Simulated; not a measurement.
Geometry optimisation: input, command and trajectory.

```yaml
crystal:
  lattice:
    - [4.1176913963, 0.0, 0.0]
    - [0.0, 4.1176913963, 0.0]
    - [0.0, 0.0, 4.1176913963]
  atoms:
    - { symbol: Sc, position: [0.0, 0.0, 0.0] }
    - { symbol: B, position: [0.5, 0.5, 0.5] }
    - { symbol: Rh, position: [0.0, 0.5, 0.5] }
    - { symbol: Rh, position: [0.5, 0.0, 0.5] }
    - { symbol: Rh, position: [0.5, 0.5, 0.0] }
basis:
  ecutwfc: 420
kpoints:
  mp_grid: { grid: [10, 10, 10] }
hamiltonian:
  xc: pbe
  dispersion: d3bj
scf:
  occupations: { method: gaussian, width: 0.1 }
output:
  forces: true
  stress: true
  eigenvalues: true
  write_density: true
  write_potential: true
  elf: true
  volumetric_format: npy
relax:
  adjacent_minimum: "off"
  f_tol: 0.005
  max_steps: 50
  cell: { stress_tol: 0.05 }
```

```bash
dft run input.yaml --threads 1 --pin off --max-ram 2560MiB --backend cpu --events-out ev --progress --plain --runs-dir out
```

Computed with DFT PBE+D3(BJ), scalar-relativistic, plane waves, PAW.

Of 5 frames 5 are shown, positions in Å and forces in eV/Å; the SCF threshold varies from step to step. Steps run on the plane waves of an earlier cell, with a Pulay correction in the pressure. The basis is chosen afresh for the last frame, the zero of the energies, and at times for earlier ones too; energy and pressure step there, also at an unchanged geometry.

```xyz
5
Lattice="4.1177 0.0000 0.0000 0.0000 4.1177 0.0000 0.0000 0.0000 4.1177" Properties=species:S:1:pos:R:3:forces:R:3 pbc="T T T" step=1 free_energy_over_end_meV_per_atom=7.96 pressure_GPa=-5.98
Sc    0.0000    0.0000    0.0000    0.0000    0.0000    0.0000
B     2.0588    2.0588    2.0588    0.0000    0.0000    0.0000
Rh    0.0000    2.0588    2.0588    0.0000    0.0000    0.0000
Rh    2.0588    0.0000    2.0588    0.0000    0.0000    0.0000
Rh    2.0588    2.0588    0.0000    0.0000    0.0000    0.0000
5
Lattice="4.0635 0.0000 0.0000 0.0000 4.0635 0.0000 0.0000 0.0000 4.0635" Properties=species:S:1:pos:R:3:forces:R:3 pbc="T T T" step=2 free_energy_over_end_meV_per_atom=0.38 pressure_GPa=2.09
Sc    0.0000    0.0000    0.0000    0.0000    0.0000    0.0000
B     2.0317    2.0317    2.0317    0.0000    0.0000    0.0000
Rh    0.0000    2.0317    2.0317    0.0000    0.0000    0.0000
Rh    2.0317    0.0000    2.0317    0.0000    0.0000    0.0000
Rh    2.0317    2.0317    0.0000    0.0000    0.0000    0.0000
5
Lattice="4.0772 0.0000 0.0000 0.0000 4.0772 0.0000 0.0000 0.0000 4.0772" Properties=species:S:1:pos:R:3:forces:R:3 pbc="T T T" step=3 free_energy_over_end_meV_per_atom=-0.34 pressure_GPa=-0.11
Sc    0.0000    0.0000    0.0000    0.0000    0.0000    0.0000
B     2.0386    2.0386    2.0386    0.0000    0.0000    0.0000
Rh    0.0000    2.0386    2.0386    0.0000    0.0000    0.0000
Rh    2.0386    0.0000    2.0386    0.0000    0.0000    0.0000
Rh    2.0386    2.0386    0.0000    0.0000    0.0000    0.0000
5
Lattice="4.0765 0.0000 0.0000 0.0000 4.0765 0.0000 0.0000 0.0000 4.0765" Properties=species:S:1:pos:R:3:forces:R:3 pbc="T T T" step=4 free_energy_over_end_meV_per_atom=-0.35 pressure_GPa=0.00
Sc    0.0000    0.0000    0.0000    0.0000    0.0000    0.0000
B     2.0383    2.0383    2.0383    0.0000    0.0000    0.0000
Rh    0.0000    2.0383    2.0383    0.0000    0.0000    0.0000
Rh    2.0383    0.0000    2.0383    0.0000    0.0000    0.0000
Rh    2.0383    2.0383    0.0000    0.0000    0.0000    0.0000
5
Lattice="4.0765 0.0000 0.0000 0.0000 4.0765 0.0000 0.0000 0.0000 4.0765" Properties=species:S:1:pos:R:3:forces:R:3 pbc="T T T" step=5 free_energy_over_end_meV_per_atom=0.00 pressure_GPa=0.00
Sc    0.0000    0.0000    0.0000    0.0000    0.0000    0.0000
B     2.0383    2.0383    2.0383    0.0000    0.0000    0.0000
Rh    0.0000    2.0383    2.0383    0.0000    0.0000    0.0000
Rh    2.0383    0.0000    2.0383    0.0000    0.0000    0.0000
Rh    2.0383    2.0383    0.0000    0.0000    0.0000    0.0000
```

Time: 49 s on 1 thread of AMD EPYC 7R43 64-Core Processor (Zen 3) (shared host), peak memory 0.48 GiB.